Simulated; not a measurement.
# Ho, hcp: geometry optimisation

Computed with DFT, BLYP, plane waves (420 eV) with PAW, scalar-relativistic. The PAW files were generated under PBE, with cores re-solved for the functional.

k-point mesh 10×10×6, Fermi-Dirac smearing 0.05 eV, starting moments 4.00 ×2 μB. Cell and atoms relax.

Starting structure:

```yaml
crystal:
  lattice:
    - [3.5772988408, 0.0, 0.0]
    - [-1.7886494204, 3.0980316731, 0.0]
    - [0.0, 0.0, 5.6158]
  atoms:
    - { symbol: Ho, position: [0.3333333333, 0.6666666667, 0.25], spin: 4.0 }
    - { symbol: Ho, position: [0.6666666667, 0.3333333333, 0.75], spin: 4.0 }
hamiltonian:
  xc: blyp
  pseudopotentials:
    kind: paw
    paw:
      Ho: "pseudopotentials/Ho.paw"
basis:
  ecutwfc: 420
  fft_grid_basis: typed
kpoints:
  mp_grid: { grid: [10, 10, 6], shift: [0, 0, 0] }
magnetization:
  spin_polarized: true
scf:
  occupations: { method: fermi_dirac, width: 0.05 }
relax:
  max_steps: 60
  f_tol: 0.01
  cell: {}
```

Q: The pressure at the start is 4.1 GPa. By how much does the volume change?

A: From 31.12 to 36.26 Å³ per atom, 16.5 %. The final cell has a = 3.726 Å, c = 6.032 Å (c/a = 1.619).

Q: How much energy does the relaxation gain?

A: 61.4 meV per atom.

Q: Which magnetic state does it end in?

A: ferromagnetic, net 3.57 μB per atom; moments 3.51 ×2 μB.

The f occupation was not exhaustively searched.

The BLYP relaxation behind this (2 atoms in its input) needed 71 s (wall time) on 4 threads (processor not recorded). The program was a development build.
